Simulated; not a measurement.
Property card for CaBr₂

Method: DFT PBE, scalar-relativistic, plane waves, PAW.

Plane waves to 420 eV, a k mesh through Γ of 4×4×6 on the computed 6-atom cell and Gaussian smearing (0.02 eV); no spin polarisation.

The structure is relaxed at this level of theory with its symmetry kept. Whether it is the stable form of this composition wasn't checked.

```yaml
crystal:
  lattice:
    - [6.86219, 0.00000, 0.00000]
    - [0.00000, 6.86219, 0.00000]
    - [0.00000, 0.00000, 4.40130]
  atoms:
    - { symbol: Ca, position: [0.00000, 0.00000, 0.00000] }
    - { symbol: Ca, position: [0.50000, 0.50000, 0.50000] }
    - { symbol: Br, position: [0.80295, 0.19705, 0.50000] }
    - { symbol: Br, position: [0.69705, 0.69705, 0.00000] }
    - { symbol: Br, position: [0.30295, 0.30295, 0.00000] }
    - { symbol: Br, position: [0.19705, 0.80295, 0.50000] }
```

**Question.** Formation energy from the elements' standard states (Br, Hg as crystals; uncorrected)?

**Answer.** -2.048 eV/atom.

**Question.** Kohn–Sham band gap?

**Answer.** 4.45 eV, direct at Γ.

**Question.** Löwdin character of the top 1 eV of the valence band?

**Answer.** Br 4p 98 %.

**Question.** Electron masses at the edge by Cartesian direction of the standard setting (m_e; degenerate bands sorted by energy; no spin-orbit coupling)?

**Answer.** x: 1.1; y: 1.1; z: 0.57.

**Question.** Hole masses at the edge by Cartesian direction of the standard setting (m_e; degenerate bands sorted by energy; no spin-orbit coupling)?

**Answer.** x: 1.6; y: 1.6; z: 2.2.

**Question.** Bulk modulus?

**Answer.** 25.2 GPa.

**Question.** Its pressure derivative?

**Answer.** 5.0.

**Question.** Electronic dielectric constant xx, yy, zz of the standard setting (independent particles)?

**Answer.** 3.4, 3.4, 3.5.

**Question.** Bader charges (e)?

**Answer.** Ca (2 in the cell) 1.54, Br (4 in the cell) -0.77.

Cost: 14 of the runs behind this took 4 s to 2.8 min of wall time each (median 27 s), on one thread of Arm Neoverse V1 (where recorded). Among them: PBE fixed-volume relaxation (7 runs), 26 to 37 s each; PBE cell relaxation, 38 s; PBE single point, 79 s. This isn't a like-for-like benchmark. Some hosts were shared, so the times are rough. The program was a development build.
